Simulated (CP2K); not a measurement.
The system is AgRhO2.

```
Ag Rh O
1.0
     6.58407    0.00000    0.00000
     5.84557    3.02973    0.00000
     5.84557    1.42486    2.67377
Ag Rh O
1 1 2
Direct
  0.00000 0.00000 0.00000
  0.50000 0.50000 0.50000
  0.11303 0.11303 0.11303
  0.88697 0.88697 0.88697
```

The cell comes from a database or a generator and needn't be the stable form of this composition.

Base run:

- Program: CP2K 2026.2
- Functional: RPBE
- Potentials or basis: POTENTIAL_UZH Ag GTH-PBE-q11, Rh GTH-PBE-q17, O GTH-PBE-q6; TZVP-MOLOPT-PBE-GTH basis
- Density cutoff: 8163 eV
- k mesh: 10 × 10 × 10
- Occupations: gaussian, width 0.02 eV
- Spin: no spin polarisation

Its results: band gap on the k mesh 0.43 eV, indirect (least direct gap 0.61 eV); pressure 2.9 GPa; largest force 0.095 eV/Å.

The run is repeated on the same cell with these changes: functional from RPBE to PBE; occupations from gaussian, width 0.02 eV to gaussian, width 0.1 eV. What comes out?

Band gap on the k mesh 0.39 eV, indirect (least direct gap 0.57 eV); pressure -1.0 GPa; largest force 0.135 eV/Å.

Caveats: the basis of atomic orbitals isn't converged, which shifts pressures, moduli and gaps; the potentials were made for another functional, which shifts forces and pressure (some runs).

A k mesh can miss the band edges.

Wall times with 4 atoms in the input: RPBE single point, 6.5 min; PBE single point, 6.7 min. They ran on one thread of Arm Neoverse V2. Launch command: `OMP_NUM_THREADS=1 cp2k.psmp -i agrho2_scf.inp -o agrho2_scf.out`. Each time covers all that its run computed. The hosts were shared with other jobs.
